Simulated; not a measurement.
**What a change of settings does to a run on HfOs**

The cell is COD entry 1523505, as deposited and not checked against the literature; nothing was relaxed. The listed cell was then made from it by scaling, straining or moving an atom.

First run: DFT, PBE, all-electron PAW with datasets made for the crystal, scalar-relativistic.

Command: `dft run input.yaml --threads 1 --pin off --max-ram 2048MiB --backend cpu --events-out ev --progress --plain --runs-dir out` The run took 34 s on 1 thread of Intel(R) Xeon(R) 6975P-C (Granite Rapids), with other jobs on the host, peak memory 1.2 GiB.

```yaml
crystal:
  lattice:
    - [3.287585, 0.0, 0.0]
    - [0.0, 3.287585, 0.0]
    - [0.0, 0.0, 3.239]
  atoms:
    - { symbol: Hf, position: [0.0, 0.0, 0.0] }
    - { symbol: Os, position: [0.5, 0.5, 0.5] }
kpoints:
  mp_grid: { grid: [10, 10, 10] }
scf:
  occupations: { method: fermi_dirac, width: 0.05 }
hamiltonian:
  xc: pbe
  pseudopotentials: { kind: all_electron, datasets: crystal }
output:
  forces: true
  stress: true
  eigenvalues: true
  efg: { contact_densities: true }
```

Result: converged; pressure -2.29 GPa; no gap on the k mesh; 12 SCF iterations.

Spin–orbit coupling is left out, though it moves levels of the heavy atoms by tenths of an eV or more.

A second input differs as follows:

```diff
@@ -1,7 +1,7 @@
 crystal:
   lattice:
-    - [3.287585, 0.0, 0.0]
-    - [0.0, 3.287585, 0.0]
-    - [0.0, 0.0, 3.239]
+    - [2.3013095, 0.0, 0.0]
+    - [0.0, 2.3013095, 0.0]
+    - [0.0, 0.0, 2.2673]
   atoms:
     - { symbol: Hf, position: [0.0, 0.0, 0.0] }
@@ -11,4 +11,5 @@
 scf:
   occupations: { method: fermi_dirac, width: 0.05 }
+  max_iter: 80
 hamiltonian:
   xc: pbe
```

Problem. What is wrong with it, and what does the program do?

Solution. The fault is a lattice far too small. The run converged; pressure 2080.9 GPa; no gap on the k mesh; 11 SCF iterations. The numbers describe a strongly squeezed or stretched cell, not the crystal at ambient pressure. The log ends:
```
        0.000000       0.000000    2063.521935
  P = ⅓ Tr σ = 2080.9472 GPa (20809.472 kbar)
--- PAW observables at the nuclei: V_zz in 10²¹ V/m², potentials from the cell's mean, atoms counted from 1 ---
  atom   1  Hf V_zz =    -1.154709   η = 0.0000   by run symmetry: allowed
            electrostatic potential = -14242.037764 V   contact ρ = 7525581.518557 e/Å³
  atom   2  Os V_zz =    -1.426464   η = 0.0000   by run symmetry: allowed
            electrostatic potential = -15516.015047 V   contact ρ = 10306488.886022 e/Å³
--- Band table (eV; the first three rows and the last of 126) ---
  k-point 0: bands = ["-11.8223", "13.0156", "28.0843", "28.0843", "28.3323", "30.1936", "30.1936", "30.2012", "30.2217", "30.3602", "30.3602", "30.3906", "47.7241", "47.7241", "47.9386", "57.8012", "57.9251", "64.7509", "64.7509", "64.7981", "65.1836", "65.5285", "65.5285", "65.5683", "69.8528", "71.4769", "72.0164", "72.0164", "81.0002", "81.8557", "94.3380", "94.3380"]
  k-point 1: bands = ["-11.7704", "12.9265", "28.1809", "28.1809", "28.2904", "30.1976", "30.1976", "30.1978", "30.2197", "30.3320", "30.3606", "30.3606", "46.8808", "47.4842", "47.4842", "58.0059", "59.0930", "64.7311", "64.7311", "64.8466", "65.0650", "65.4969", "65.4969", "65.5608", "70.8626", "71.8708", "72.2050", "72.2050", "80.1885", "81.7057", "91.7764", "91.7764"]
  k-point 2: bands = ["-11.6325", "12.6769", "28.2265", "28.4421", "28.4421", "30.1887", "30.2093", "30.2093", "30.2145", "30.2285", "30.3617", "30.3617", "44.5546", "46.8464", "46.8464", "58.5820", "61.9277", "64.6939", "64.6939", "64.7939", "65.0216", "65.4625", "65.4625", "65.6942", "72.7568", "72.7568", "72.9522", "73.1351", "76.8673", "83.9592", "87.5299", "87.5299"]
  k-point 125: bands = ["-10.5633", "14.8762", "26.2816", "26.4737", "26.4737", "30.2146", "30.2196", "30.2196", "30.2626", "30.2640", "30.2640", "30.3094", "39.1874", "39.3971", "39.3971", "64.9598", "65.0483", "65.0878", "65.0878", "65.3826", "65.4057", "65.4057", "75.4102", "75.4102", "75.9345", "77.2363", "77.2363", "77.5499", "81.9458", "82.3998", "92.9614", "93.5784"]
```
